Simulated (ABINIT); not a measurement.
## Nb: equation of state with LDA

The system is Nb.

```
CELL_PARAMETERS angstrom
0.00000 2.11500 2.11500
2.11500 0.00000 2.11500
2.11500 2.11500 0.00000
ATOMIC_POSITIONS crystal
Nb 0.00000 0.00000 0.00000
```

This isn't the form of Nb at room conditions, which is bcc.

```
Program             : ABINIT 10.8.3 (patched build)
Task                : equation of state
Functional          : LDA
Potentials or basis : JTH PAW LDA v2.0
Cutoff              : 435 eV
k mesh              : 11 × 11 × 11
Occupations         : fermi-dirac, width 0.05 eV
Spin                : no spin polarisation
Fine-grid cutoff    : 870.764 eV
```

- Equilibrium volume: 17.68 Å³/atom (rough: see the caveat)
- Bulk modulus: 187 GPa (rough)

Energy against volume, from the lowest point:
```tsv
volume (Å³/atom)	energy (meV/atom)
17.786	0.00
18.165	7.03
18.543	22.21
18.922	45.01
19.300	74.40
19.679	109.96
20.057	150.87
```

Wall time 33 s on 1 thread of Arm Neoverse V2, on a shared host, peak memory 0.11 GiB.

Caveat: pressures at fixed basis lie under the slope of the energies; the minimum lies near or beyond the end of the volumes run.
